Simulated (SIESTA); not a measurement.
# In2Te3 under changes of volume

One of the cells (39.476 Å³/atom); the others are scaled copies at fixed shape and fractional positions:

```
Te In
1.0
    -2.25191    6.75120    3.24571
     2.25191   -6.75120    3.24571
     2.25191    6.75120   -3.24571
Te In
3 2
Direct
  0.37098 0.02343 0.34755
  0.97318 0.97318 0.00000
  0.67588 0.02343 0.65245
  0.07875 0.24005 0.83869
  0.40136 0.24005 0.16131
```

The cell is a database's computed one.

* Program: SIESTA 5.4.2
* Functional: PBE
* Potentials or basis: PseudoDojo 0.4 standard (PBE files)
* Basis: DZP (energy shift 0.003 Ry; two zetas on semicore shells)
* Grid cutoff: 500 Ry
* Energy shift: 0.003 Ry
* k mesh: 7 × 7 × 7
* Occupations: fermi-dirac, width 0.05 eV
* Spin: no spin polarisation

```tsv
volume (Å³/atom)	energy over the lowest point (meV/atom)	pressure (GPa)	largest force (eV/Å)
36.380	19.47	2.7	0.668
37.154	8.67	1.8	0.499
37.928	?	?	?
39.476	0.00	-0.4	0.064
40.250	5.48	-1.0	0.058
41.024	11.68	-1.5	0.172
```

Task: What does the run at 37.928 Å³/atom give?

Result: Energy over the lowest point 2.15 meV/atom; pressure 0.9 GPa; largest force 0.339 eV/Å.

Worked out: A Birch-Murnaghan fit of order 3 (a polynomial in V^(-2/3)) to the other rows has its minimum at 38.84 Å³/atom with B0 = V·E''(V) = 36 GPa and B' = 4.9 at fixed shape and positions, which overstates the stiffness. It gives 1.95 meV/atom at 37.928 Å³/atom, against the run's 2.15, and -dE/dV = 0.9 GPa, against 0.9.

Energies are extrapolated to zero smearing.

Caveats: the basis of atomic orbitals isn't converged, which shifts pressures, moduli and gaps.

Time and hardware: 6 timed runs behind this (PBE single point; inputs of 5 atoms) took 3 to 4 min of wall time each (median 3.3 min), on one thread of Intel Xeon Platinum 8259CL (Skylake/Cascade Lake). Launch command of the longest: `siesta In2Te3.fdf > In2Te3.out 2>&1`. The hosts were shared with other jobs, which can slow a run.
